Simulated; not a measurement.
**What moves the pressure of Al?**

```xyz
1
Lattice="0.0000 2.0240 2.0240 2.0240 0.0000 2.0240 2.0240 2.0240 0.0000" Properties=species:S:1:pos:R:3 pbc="T T T"
Al    0.0000    0.0000    0.0000
```

The cell is COD entry 4313206, as deposited and not checked against the literature; nothing was relaxed.

The calculation used an electronic-structure code, DFT, PBE, all-electron LAPW, scalar-relativistic.

Sampling and basis: a Γ-centred 14×14×14 k mesh, Fermi–Dirac smearing of 0.05 eV, basis error target 1 meV/atom, no spin polarisation.

In this reference run the pressure is -0.6 GPa (positive in compression). Each change below is made alone, on the same k mesh, with fractional coordinates held unless an atom is moved; x, y and z are the Cartesian axes.

One change shifts the pressure by +0.8 GPa. Which?
A. equal xy, yz and zx engineering shear strains of -1 %
B. volume scaled by 0.98
C. volume scaled by 1.01
D. volume scaled by 0.99
E. functional r2scan
F. functional pbesol

D. The others give: equal xy, yz and zx engineering shear strains of -1 %, 0.0 GPa; functional r2scan, -3.0 GPa; functional pbesol, -1.5 GPa; volume scaled by 0.98, +1.6 GPa; volume scaled by 1.01, -0.7 GPa.

Run times: 7 timed runs behind this took 2.1 to 6.2 s of wall time each (median 3 s), on one thread of Arm Neoverse V1 or Intel Xeon Platinum 8488C (Sapphire Rapids). Launch command of the longest: `dft run input.yaml --threads 1 --pin off --max-ram 3072MiB --backend cpu --events-out ev --progress --plain --runs-dir out`. The hosts were shared, and the program was a development build.
